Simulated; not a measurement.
InCo3N:

```xyz
5
Lattice="3.8271 0.0000 0.0000 0.0000 3.8271 0.0000 0.0000 0.0000 3.8271" Properties=species:S:1:pos:R:3 pbc="T T T"
In    0.0000    0.0000    0.0000
Co    0.0000    1.9136    1.9136
Co    1.9136    0.0000    1.9136
Co    1.9136    1.9136    0.0000
N     1.9136    1.9136    1.9136
```

The cell comes from a database or a generator and needn't be the stable form of this composition.

Base run:

| Item | Value |
| --- | --- |
| Program | unnamed code |
| Functional | PBE |
| Potentials or basis | built-in PAW |
| Cutoff | 420 eV (not typed: the program's choice for these potentials) |
| k mesh | 6 × 6 × 6 |
| Occupations | fermi-dirac, width 0.05 eV |
| Spin | collinear spin, ferromagnetic start |
| Starting moments | [0.0, 1.5, 1.5, 1.5, 0.0] μB |
| Fixed moment | 4.5 μB |

Its results: pressure 11.0 GPa; site moments In +0.02; Co +1.36; N +0.18 μB.

Q: The run is repeated on the same cell with these changes: fixed moment from 4.5 μB to 9 μB; moments at the start from [0.0, 1.5, 1.5, 1.5, 0.0] to [0.0, 3.0, 3.0, 3.0, 0.0]. What comes out?

A: Pressure 40.8 GPa; site moments In +0.28; Co +2.31; N +0.61 μB.

Caveats: the total moment is fixed, so each spin has its own Fermi level; the thresholds are loose for stress; the pressure on the cell as given is tens of GPa (some runs).

Time and hardware: two timed runs behind this (PBE single point; inputs of 5 atoms) needed 5.2 s of wall time each, on 2 threads of Intel Xeon Platinum 8259CL (Skylake/Cascade Lake). Launch command: `dft run input.yaml --threads 2 --pin off --max-ram 5632MiB --backend cpu --events-out ev --progress --plain --runs-dir out`. The hosts were shared, so the times are rough. The program was a development build.
